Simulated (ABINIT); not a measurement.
Runs of ABINIT 10.8.3 (patched build) on ScAs. The structure is cubic, space group Fm-3m (No. 225). Conventional cell: a = 5.464 Å, b = 5.464 Å, c = 5.464 Å, α = 90.00°, β = 90.00°, γ = 90.00°. As (site symmetry m-3m) is surrounded by 6 Sc at 2.73 Å. Sc (site symmetry m-3m) has 6 As at 2.73 Å as nearest neighbours. 

```csv
task,level,potentials or basis,spin,cell,k mesh,dispersion computed by,mesh quality,gap on the mesh (eV),pressure (GPa),V0 of scaled cells (Å³/atom),B0 (GPa)
single point,PBE,JTH PAW PBE v2.0,off,as given,3 × 3 × 3,-,coarse,none,(a),-,-
band structure,BP86,JTH PAW PBE v2.0,"SOC, no magnetisation",as given,8 × 8 × 8,-,not flagged,none,1.2,-,-
equation of state,PBE+D4,JTH PAW PBE v2.0,off,as given,8 × 8 × 8,dftd4 4.3.1,not flagged,-,-,(c),(b)
equation of state,RPBE+D3,JTH PAW PBE v2.0,off,as given,8 × 8 × 8,simple-dftd3 1.7.0,not flagged,-,-,20.50,87
band structure,BLYP,JTH PAW PBE v2.0,"SOC, no magnetisation",as given,8 × 8 × 8,-,not flagged,none,4.7,-,-
equation of state,PBE,JTH PAW PBE v2.0 sp,off,as given,8 × 8 × 8,-,not flagged,-,-,20.64,86
single point,PBE,JTH PAW PBE v2.0,off,as given,6 × 6 × 6,-,not flagged,none,0.9,-,-
band structure,PBEsol,JTH PAW PBE v2.0 sp,"SOC, no magnetisation",as given,8 × 8 × 8,-,not flagged,none,-2.4,-,-
band structure,PBE,JTH PAW PBE v2.0,"SOC, no magnetisation",as given,8 × 8 × 8,-,not flagged,none,0.9,-,-
single point,PBE,JTH PAW PBE v2.0,off,"atoms moved at random, drawn with an rms of 0.05 Å",8 × 8 × 8,-,not flagged,none,1.2,-,-
single point,PBE,JTH PAW PBE v2.0,off,as given,8 × 8 × 8,-,not flagged,none,0.9,-,-
single point,LDA,JTH PAW LDA v2.0,off,as given,6 × 6 × 6,-,not flagged,none,-5.3,-,-
```

Alike in all rows: cutoff (eV) 408; smearing fermi-dirac 0.05 eV.

Problem. Fill in the values left out.

Solution. (a) 1.5; (b) 93; (c) 19.94.

Caveats: some runs use coarse meshes; the PAW data sets were made with another functional, which shifts forces and pressure a little (some runs); pressures at fixed basis lie under the slope of the energies (some runs); this set keeps more shells in the core, which shifts pressures and gaps (some runs).

A k mesh can miss the band edges, and rows without SOC leave out spin-orbit coupling on As.

A gap of «none» marks a metal or a gap under the smearing width.

The runs don't all hold the same shells in valence.

Time and hardware: 12 timed runs behind this (inputs of 2 atoms) needed 6.6 s to 5 min of wall time each (median 2.2 min), on one thread of Arm Neoverse V1 or Intel Xeon Platinum 8259CL (Skylake/Cascade Lake). Of these: LDA single point, 9.8 s; PBE equation of state, 62 s; RPBE+D3 equation of state, 2.2 min; PBEsol band structure with spin-orbit coupling, 2.5 min; BP86 band structure with spin-orbit coupling, 4.4 min; BLYP band structure with spin-orbit coupling, 5 min. Launch command of the longest: `abinit run.abi > log 2>&1`. This isn't a like-for-like benchmark. The hosts were shared, so the times are rough.
